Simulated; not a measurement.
# ScAl2: energy from the work of forces and stress

```yaml
crystal:
  lattice:
    - [0.00000, 3.77765, 3.77765]
    - [3.77765, 0.00000, 3.77765]
    - [3.77765, 3.77765, 0.00000]
  atoms:
    - { symbol: Sc, position: [0.50000, 0.50000, 0.50000] }
    - { symbol: Sc, position: [0.75000, 0.75000, 0.75000] }
    - { symbol: Al, position: [0.12500, 0.12500, 0.12500] }
    - { symbol: Al, position: [0.62500, 0.12500, 0.12500] }
    - { symbol: Al, position: [0.12500, 0.62500, 0.12500] }
    - { symbol: Al, position: [0.12500, 0.12500, 0.62500] }
```

Computed with an electronic-structure code, DFT PBE, scalar-relativistic, plane waves, PAW.

Plane waves to 420 eV, a k mesh through Γ of 8×8×8 on the computed 6-atom cell and Gaussian smearing (0.10 eV); no spin polarisation.

At the start the stress (GPa, compression positive, xx yy zz yz xz xy) is 1.12 1.12 1.12 0.00 0.00 0.00 and all forces are under 0.005 eV/Å. Each variant moves atoms by u and then strains the cell by ε, so an atom ends at (r + u)(1 + ε); shears are tensor components, each standing twice in ε. The starting volume is 107.82 Å³.

Variant 1: strain (xx yy zz yz xz xy, %) -2.84 -2.84 -2.84 0.00 0.00 0.00. There the stress is 10.58 10.58 10.58 0.00 0.00 0.00 GPa.

Variant 2: strain (xx yy zz yz xz xy, %) 2.46 5.70 2.94 -0.71 0.44 0.08, moves (Å) Sc1 (0.061, 0.053, -0.181); Sc2 (0.076, 0.082, 0.206); Al3 (-0.287, 0.074, 0.071); Al4 (-0.127, 0.100, 0.052); Al5 (0.149, -0.096, 0.092); Al6 (0.128, -0.212, -0.240). There the stress is -0.02 -5.61 0.63 0.82 -1.06 -2.14 GPa and the forces (eV/Å) are Sc1 (-0.21, -0.34, 0.86); Sc2 (-0.67, -0.31, -1.19); Al3 (1.70, 0.20, 0.66); Al4 (2.75, -0.96, -1.49); Al5 (-2.08, 1.52, -1.49); Al6 (-1.50, -0.11, 2.66).

Variant 3: strain (xx yy zz yz xz xy, %) 0.45 -0.62 2.91 -0.39 -0.07 0.82, moves (Å) Sc1 (0.048, 0.014, -0.015); Sc2 (0.040, 0.057, -0.024); Al3 (0.033, 0.000, -0.001); Al4 (-0.063, 0.004, 0.012); Al5 (-0.033, -0.057, -0.021); Al6 (-0.025, -0.019, 0.049). There the stress is -0.12 1.41 -3.76 0.44 0.07 -0.95 GPa and the forces (eV/Å) are Sc1 (-0.26, -0.07, 0.09); Sc2 (-0.18, -0.35, 0.04); Al3 (-0.38, -0.10, -0.17); Al4 (0.47, -0.21, -0.07); Al5 (0.08, 0.40, 0.28); Al6 (0.28, 0.34, -0.17).

Variant 4: no strain, moves (Å) Sc2 (0.150, 0.000, 0.000). There the stress is 1.62 1.26 1.26 -0.28 0.00 0.00 GPa and the forces (eV/Å) are Sc1 (0.19, 0.00, 0.00); Sc2 (-0.77, 0.00, 0.00); Al3 (0.17, -0.03, -0.03); Al4 (0.17, 0.03, 0.03); Al5 (0.12, 0.01, -0.01); Al6 (0.12, -0.01, 0.01).

Q: Estimate each change of free energy from forces and stresses by the trapezoid rule along the path (r + tu)(1 + tε), t from 0 to 1, and compare with the computed change.

A: The derivative of the energy along the path is −F·u(1 + tε) for the atoms and −V σ(1 + tε)⁻¹ : ε for the cell, with F, σ and V taken at t (σ positive in compression; 1 eV/Å³ = 160.2 GPa). Averaging t = 0 and t = 1 gives, in meV per atom:
| variant | work on atoms | work on cell | sum | computed |
| --- | --- | --- | --- | --- |
| 1 | 0.0 | 53.0 | 53.0 | 51.3 |
| 2 | 244.5 | 12.3 | 256.8 | 271.2 |
| 3 | 11.8 | 6.1 | 17.9 | 18.3 |
| 4 | 9.6 | 0.0 | 9.6 | 9.5 |

The rule is exact for a quadratic energy surface and overshoots a term ct³ by c/2, so the difference between the last two columns measures the net anharmonic part along the path (terms of opposite sign can cancel, and the finite basis adds a little): 1 to 5 % here.

Time and hardware: 5 timed runs behind this (PBE single point; inputs of 6 atoms) needed 8.3 s to 2.4 min of wall time each (median 44 s), on one thread of Arm Neoverse N1. Launch command: `dft run input.yaml --threads 1 --pin off --max-ram 1331MiB --backend cpu --events-out ev --progress --plain --runs-dir out`. The hosts were shared, so the times are rough. The program was a development build.
